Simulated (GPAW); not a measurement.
The system is K2S.

```
CELL_PARAMETERS angstrom
0.00000 3.70694 3.70694
3.70694 0.00000 3.70694
3.70694 3.70694 0.00000
ATOMIC_POSITIONS crystal
K 0.25000 0.25000 0.25000
K 0.75000 0.75000 0.75000
S 0.00000 0.00000 0.00000
```

The cell is a database's computed one.

Base run:

```yaml
Program: GPAW 26.7.0
Functional: PBE
Potentials_or_basis: GPAW PAW data sets (gpaw-data 1.2.1)
Cutoff: 600 eV
Basis: pw
k_mesh: 6 × 6 × 6
Occupations: fermi-dirac, width 0.05 eV
Spin: no spin polarisation
```

Its results: band gap on the k mesh 2.37 eV, indirect (least direct gap 2.56 eV); pressure 0.3 GPa.

**Question.** After a change of settings the same cell gave: band gap on the k mesh 2.27 eV, indirect (least direct gap 2.47 eV); pressure -0.6 GPa. Which change was it?
A. functional from PBE to r2SCAN
B. functional from PBE to LDA; potentials or basis from GPAW PAW data sets (gpaw-data 1.2.1) to the program's PAW data sets (release 1.2.1) made for this functional
C. functional from PBE to PBEsol; potentials or basis from GPAW PAW data sets (gpaw-data 1.2.1) to PAW data sets generated in the run's folder for this functional

**Answer.** C.

Time and hardware: 5 timed runs behind this (inputs of 3 atoms) needed 14 s to 4.3 min of wall time each (median 1.7 min), on one thread of Intel Xeon 6975P-C (Granite Rapids). Of these: PBE single point, 14 s; r2SCAN band structure, 4.3 min. Each time covers all that its run computed. The hosts were shared, so the times are rough.
